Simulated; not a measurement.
# VH2 (Fm-3m): electronic heat capacity and spin susceptibility from the density of states

These are results of an electronic-structure code, DFT PBE, scalar-relativistic, plane waves, PAW, not measurements.

Settings: cutoff 420 eV, Γ-centred mesh 16×16×16 on the computed 3-atom cell, Gaussian smearing of 0.10 eV; no spin polarisation.

Relaxed cell: Fm-3m, a = 4.210 Å, b = 4.210 Å, c = 4.210 Å, α = 90.00°, β = 90.00°, γ = 90.00°, 3 atoms in the primitive cell. Whether it is the stable form of this composition wasn't checked.

The density of states at the Fermi level is 1.357 states/eV in the cell of 3 atoms (1 formula unit; both spins, tetrahedra on a 24×24×24 mesh).

Problem. What Sommerfeld coefficient and Pauli susceptibility does this give?

Solution. Per formula unit N(E_F) = 1.357 states/eV. γ = (π²/3) k_B² N(E_F) N_A = 2.357 mJ/(mol K²) per state/eV, so γ = 3.2 mJ/(mol K²), a mole of formula units. χ_P = μ_B² N(E_F) N_A = 3.23×10⁻⁵ emu/mol per state/eV gives 4.4×10⁻⁵ emu/mol. This is the bare band result: a measured γ of the same phase is as a rule larger by a factor 1 + λ from phonons and spin fluctuations, the spin part of χ is larger by the Stoner factor, and a measured χ also holds orbital and core terms. N(E_F) at one energy is sensitive to the mesh where the density of states has sharp peaks.

A ferromagnetic start lost its moments in a first run, so spin was left out; other magnetic orders weren't tried.

Run time: the PBE single point behind this (3 atoms in its input) needed 16 s on one thread (processor not recorded). The program was a development build.
